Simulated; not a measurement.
**TaSeS: equation of state with PBEsol**

The system is TaSeS.

```
Ta Se S
1.0
     3.43333    0.00000    0.00000
    -1.71666    2.97335    0.00000
     0.00000    0.00000    6.39995
Ta Se S
1 1 1
Cartesian
  0.0000 0.0000 0.0678
  1.7167 0.9911 4.7610
  0.0000 1.9822 1.5712
```

The cell comes from a database or a generator and needn't be the stable form of this composition.

```json
{"Program": "unnamed code", "Task": "equation of state", "Functional": "PBEsol", "Potentials or basis": "built-in PAW", "Cutoff": "420 eV", "Density cutoff": "1680 eV", "k mesh": "9 × 9 × 4", "Occupations": "fermi-dirac, width 0.05 eV", "Spin": "no spin polarisation"}
```

```
Equilibrium volume                        : 20.94 Å³/atom
Bulk modulus at fixed shape and positions : 121 GPa
Pressure derivative of the bulk modulus   : 4.2
```

Energy against volume, from the lowest point:
```csv
volume (Å³/atom),energy (meV/atom)
20.471,4.13
20.907,0.00
21.342,2.79
21.778,11.81
22.213,26.40
22.649,46.00
23.085,70.09
```

All runs of the series together: 18 s on 2 threads of Intel(R) Xeon(R) Platinum 8375C CPU @ 2.90GHz (Ice Lake), on a shared host.

Caveat: the cell was scaled at fixed shape and fractional positions, which overstates the stiffness of a crystal with free parameters, most of all of layers and chains; this functional lacks dispersion, which binds the layers, so the pressure and a relaxed spacing across them are unreliable. Spin-orbit coupling is left out, which matters for the levels of Ta.
